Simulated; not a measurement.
**Al₂O₃: stationary points along a deformation path**

Theory: DFT PBE, scalar-relativistic, plane waves, PAW. Settings: plane waves to 420 eV, k-mesh 12×12×12 (Γ-centred), Gaussian smearing 0.05 eV. No spin polarisation. Energies are free energies at this smearing, counted from the undisturbed cell; pressure is positive in compression.

The undisturbed cell (as given, not relaxed at this level; it stands at 7.7 GPa; this form isn't the usual structure):

```xyz
5
Lattice="1.5008 0.8665 5.7667 -1.5008 0.8665 5.7667 0.0000 -1.7330 5.7667" Properties=species:S:1:pos:R:3 pbc="T T T"
Al    0.0000    0.0000   13.9623
Al    0.0000    0.0000    5.3066
O     0.0000    0.0000   16.8128
O     0.0000    0.0000    7.2293
O     0.0000    0.0000    3.3475
```

At fixed volume and fractional coordinates, lengths along (0.000, 0.000, 1.000) are scaled against those across it; ρ is that ratio over its starting value. V = 9.000 Å³/atom. Δσ is the stress along the axis less the mean stress across it (compression positive).

```csv
ρ,ΔE (meV/atom),Δσ (GPa),space group
0.800,306.3,74.49,R3m
0.850,161.5,53.41,R3m
0.920,41.7,27.44,R3m
0.960,9.3,13.18,R3m
1.000,0.0,-1.13,R3m
1.050,18.5,-19.34,R3m
1.100,68.3,-38.01,R3m
1.200,253.7,-76.63,R3m
1.300,542.1,-116.55,R3m
```

Task: How does the stress give the slope of the energy, and where is the energy stationary?

Result: Along the path d ln(length) is 2/3 d ln ρ on the axis and −1/3 d ln ρ across it, so dE/d ln ρ = −(2/3) V Δσ: the energy falls with ρ where Δσ is positive. Δσ vanishes or changes sign between ρ = 0.960 and 1.000, a minimum (near 1.00 by linear interpolation). Pairs of stationary points between two samples would go unseen, and could change a minimum read from distant neighbours into a maximum.

Task: Integrate that slope from ρ = 1 to 1.200 by the trapezoid rule.

Result: With V/N in Å³ and 1 eV/Å³ = 160.2 GPa the slopes at ρ = 1.000, 1.050, 1.100, 1.200 are 42, 724, 1423, 2870 meV/atom per unit of ln ρ. The steps add 18.7 + 49.9 + 186.8 = 255.4 meV/atom, against 253.7 from the energies; the trapezoid rule misses the curvature of the slope within each step.

Forces appear on the atoms along this scan, and letting them relax would lower the energy and soften the response.

Cost: 9 runs of about 3.7 core-minutes in all, on Intel Xeon Processor @ 2.50GHz (Skylake/Cascade Lake) (shared hosts).